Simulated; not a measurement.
Does CdHgTe2 in R3m form from CdTe and HgTe?

Plane-wave DFT with scalar-relativistic PAW potentials, cutoff 420 eV, Γ-centred meshes chosen by cell and gap, Gaussian smearing with energies taken to zero width. Every cell was relaxed (cell and atoms) in a run of its own, within the symmetry of its start. Functional: PBEsol.

The ternary relaxed to R3m, 4 atoms in the computed cell, a = 4.599 Å, c = 22.485 Å; sites (symmetry × multiplicity) Cd 3m × 3, Hg 3m × 3, Te 3m × 3 + 3m × 3.

Total energies hold large constants for each element; a whole number of eV per atom of each element is taken off below, which cancels in a balanced reaction.

| compound | lowest structure computed | structures tried | V (Å³/atom) | gap on mesh (eV) | E (eV per formula unit, common shift removed) |
| --- | --- | --- | --- | --- | --- |
| CdHgTe2 | R3m | 1 | 34.32 | 0.00 | -0.1478 |
| CdTe | F-43m | 3 | 34.19 | 0.65 | -0.3440 |
| HgTe | F-43m | 6 | 34.51 | 0.00 | 0.1846 |

Q: Balance the reaction and work out its energy at 0 K.

A: The balance is CdTe + HgTe → CdHgTe2. ΔE = 0.012 eV per formula unit, 2.9 meV/atom, and the volume changes by -0.1 %. That is within the noise of separate runs, so the calculation can't tell. A lower form of a binary that wasn't tried would raise the value, and a lower form of the ternary would lower it.

Spin-orbit coupling is left out, which matters for the bands of heavy elements.

Cost: 3 timed runs behind this (PBEsol cell relaxation; inputs of 2 to 4 atoms) took 2.6 s to 10 min of wall time each, on 1 to 4 threads of various AMD EPYC, Arm Neoverse and Intel Xeon processors. Launch command of the longest: `dft run input.yaml --threads 1 --pin off --max-ram 2560MiB --backend cpu --events-out ev --progress --plain --runs-dir out`. The hosts were shared with other jobs. The program was a development build.
